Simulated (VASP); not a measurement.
The system is K2Pt.

```
K Pt
1.0
     0.00000    3.78146    3.78146
     3.78146    0.00000    3.78146
     3.78146    3.78146    0.00000
K Pt
2 1
Direct
  0.75000 0.75000 0.75000
  0.25000 0.25000 0.25000
  0.00000 0.00000 0.00000
```

The cell comes from a database or a generator and needn't be the stable form of this composition.

| Property | Result |
| --- | --- |
| Program | VASP 6.6.1 |
| Task | relaxation of cell and atoms |
| Functional | PBE |
| Potentials or basis | VASP PAW PBE potentials, release 64 (K_sv, Pt) |
| Cutoff | 600 eV |
| k mesh | 6 × 6 × 6 |
| Occupations | gaussian, width 0.02 eV |
| Spin | no spin polarisation |

At the start: pressure 0.7 GPa; volume 36.05 Å³/atom.

Q: Where does the relaxation end?

A: Over 4 steps the energy falls by 3.6 meV/atom and the volume is 37.69 Å³/atom (+4.5 %); space group Fm-3m (No. 225, to 0.05 Å).

Step by step:
```
step  energy change (eV)  largest force (eV/Å)  pressure (GPa)  volume (Å³)
   1              0.0000                0.0000            0.73       108.15
   2             -0.0084                0.0000            0.33       110.73
   3             -0.0106                0.0000           -0.06       113.49
   4             -0.0107                0.0000           -0.01       113.06
```

Final structure:
```yaml
crystal:
  lattice:
    - [0.00000, 3.83792, 3.83792]
    - [3.83792, 0.00000, 3.83792]
    - [3.83792, 3.83792, 0.00000]
  atoms:
    - { symbol: K, position: [0.75000, 0.75000, 0.75000] }
    - { symbol: K, position: [0.25000, 0.25000, 0.25000] }
    - { symbol: Pt, position: [0.00000, 0.00000, 0.00000] }
```

Time and hardware: the PBE cell relaxation behind this (3 atoms in its input) needed 2.9 min (wall time) on one MPI rank of Intel Xeon Platinum 8488C (Sapphire Rapids). The command was `mpirun -np 1 vasp_std > vasp.out`. The host was shared with other jobs, which can slow a run.
